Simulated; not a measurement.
# Notes on K$_{4}$ZnP$_{2}$

```
Zn P K
1.0
     5.61954    0.00000    0.00000
    -2.80977    4.86667    0.00000
     0.00000   -3.24444    8.63204
Zn P K
1 2 4
Direct
  0.00000 0.00000 0.00000
  0.08450 0.16900 0.25350
  0.91550 0.83100 0.74650
  0.38940 0.77880 0.16820
  0.61060 0.22120 0.83180
  0.20860 0.41720 0.62580
  0.79140 0.58280 0.37420
```

The numbers come from plane-wave PAW DFT: r2SCAN, no spin polarisation, 500 eV, 6×6×6 Γ-centred k points, fermi-dirac occupations (width 0.1 eV). Nothing was relaxed.

**Forces.** The largest is on P2 (and as large on other atoms): 0.12 eV/Å, components (0.00, 0.00, 0.12). It makes 180° with the line to a nearest neighbour, Zn1 at 2.19 Å, pointing away from it.
**Electronic structure.** The gap is 1.32 eV, indirect (the least direct gap found is 1.42 eV). A semilocal functional usually gives too small a gap.
**Charges.** Bader charges in e: K +0.76, Zn +0.10, P -1.56. In the mean K gives up most and P takes most.
**Formation energy.** -0.53 eV an atom against the elements' usual phases (free molecules for gases, crystals otherwise, with no correction for O₂ or N₂), so it is bound against them; other compounds may still compete. Relaxing would lower it.
**Stress.** The pressure is 0.4 GPa (compression positive), so with the atoms held at these fractions the cell is close to zero pressure.

Origin: a database entry at a rescaled volume.

Run time: the run behind this (7 atoms in its input) needed 73 s on one thread (processor not recorded). The program was a development build.
